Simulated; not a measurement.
# CaAl4Si2H2O12 — H-2 nuclear quadrupole resonance

Cell: a Materials Project structure (computed, not necessarily an observed phase), atoms as given.

Space group Cc (No. 9); a = 5.1535, b = 8.9336, c = 19.4143 Å, β = 95.61°.

| site | Wyckoff | site symmetry | x | y | z |
| --- | --- | --- | --- | --- | --- |
| Ca | 4a | 1 | 0.4992 | 0.5932 | 0.7492 |
| Al3 | 4a | 1 | 0.5481 | 0.7433 | 0.3576 |
| Al5 | 4a | 1 | 0.7498 | 0.0823 | 0.9990 |
| Al7 | 4a | 1 | 0.2506 | 0.9151 | 0.9991 |
| Al9 | 4a | 1 | 0.4624 | 0.9294 | 0.6404 |
| Si11 | 4a | 1 | 0.5351 | 0.9267 | 0.8543 |
| Si13 | 4a | 1 | 0.4526 | 0.7415 | 0.1439 |
| H15 | 4a | 1 | 0.6371 | 0.3452 | 0.4381 |
| H17 | 4a | 1 | 0.3666 | 0.6568 | 0.5613 |
| O19 | 4a | 1 | 0.5472 | 0.4376 | 0.4474 |
| O21 | 4a | 1 | 0.4564 | 0.5652 | 0.5508 |
| O23 | 4a | 1 | 0.2333 | 0.1028 | 0.3193 |
| O25 | 4a | 1 | 0.7872 | 0.8926 | 0.6786 |
| O27 | 4a | 1 | 0.7115 | 0.2153 | 0.3304 |
| O29 | 4a | 1 | 0.4635 | 0.0518 | 0.0514 |
| O31 | 4a | 1 | 0.5436 | 0.9401 | 0.9386 |
| O33 | 4a | 1 | 0.3917 | 0.7449 | 0.0595 |
| O35 | 4a | 1 | 0.6229 | 0.2503 | 0.9467 |
| O37 | 4a | 1 | 0.3620 | 0.9007 | 0.1776 |
| O39 | 4a | 1 | 0.6375 | 0.0829 | 0.8207 |
| O41 | 4a | 1 | 0.2673 | 0.2200 | 0.1676 |

One atom of each set is listed; the run and its k-mesh use a cell of 42 atoms with edges of 5.16, 5.16, 19.41 Å.

All values are calculated (DFT, r2SCAN, plane waves and PAW, scalar-relativistic, 500 eV cutoff, Γ-centred 5×5×1 k-points, Fermi–Dirac smearing 0.02 eV), not measured.

H-2: I = 1, Q = 2.858 mb (year-2017 value). Static lattice, zero field.

(1) At which frequencies do the H-2 NQR lines lie?

Results:

(1) For I = 1 the lines are ν± = (3/4)|C_Q|(1 ± η/3) and ν₀ = |C_Q|η/2.

| site | atoms | V_zz (10²¹ V/m²) | C_Q (MHz) | η | line frequencies (MHz) |
| --- | --- | --- | --- | --- | --- |
| H15 | 2 | 4.09 | 0.283 | 0.05 | 0.00769, 0.208, 0.216 |
| H17 | 2 | 4.11 | 0.284 | 0.06 | 0.00798, 0.209, 0.217 |

At H15 and H17 V_zz points along its bond to O (within 1°) in each case.

At this cell the r2SCAN pressure is -6 GPa, so with r2SCAN the cell would shrink if it were relaxed. The entry's cell may itself be off. The largest force is 0.5 eV/Å, so the atoms aren't at the calculated equilibrium and relaxing them would move these values.

Cost: the run behind this (42 atoms in its input) needed 2.8 min on one thread of Intel Xeon Platinum 8259CL (Skylake/Cascade Lake). Launch command: `dft run input.yaml --threads 1 --pin off --max-ram 2560MiB --backend cpu --events-out ev --progress --plain --runs-dir out`. The host was shared with other jobs. The program was a development build.
